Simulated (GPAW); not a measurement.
ScF3:

```xyz
4
Lattice="4.0125 0.0000 0.0000 0.0000 4.0125 0.0000 0.0000 0.0000 4.0125" Properties=species:S:1:pos:R:3 pbc="T T T"
Sc    0.0000    0.0000    0.0000
F     0.0000    0.0000    2.0062
F     0.0000    2.0062    0.0000
F     2.0062    0.0000    0.0000
```

Base run:

| Quantity | Value |
| --- | --- |
| Program | GPAW 26.7.0 |
| Functional | SCAN |
| Potentials or basis | GPAW PAW data sets (gpaw-data 1.2.1) |
| Cutoff | 800 eV |
| Basis | pw |
| k mesh | 6 × 6 × 6 |
| Occupations | fermi-dirac, width 0.05 eV |
| Spin | no spin polarisation |

Its results: band gap on the k mesh 7.12 eV, indirect (least direct gap 7.64 eV); pressure -0.8 GPa.

Question: The run is repeated on the same cell with these changes: functional from SCAN to r2SCAN; k mesh from 6 × 6 × 6 to 7 × 7 × 7. What comes out?

Answer: Band gap on the k mesh 7.09 eV, indirect (least direct gap 7.59 eV); pressure -0.2 GPa.

Several settings changed at once, so the effect can't be laid on one alone.

Caveats: the PAW data sets were made with another functional, which shifts forces and pressure a little; an odd mesh through Γ misses points on the zone boundary, where band edges often lie (some runs).

Of two timed runs behind this (inputs of 4 atoms), the shorter took 61 s of wall time and the longer 6.7 min, on one thread of Arm Neoverse V2 or Intel Xeon 6975P-C (Granite Rapids). For example: SCAN band structure, 6.7 min. The hosts were shared with other jobs, which can slow a run.
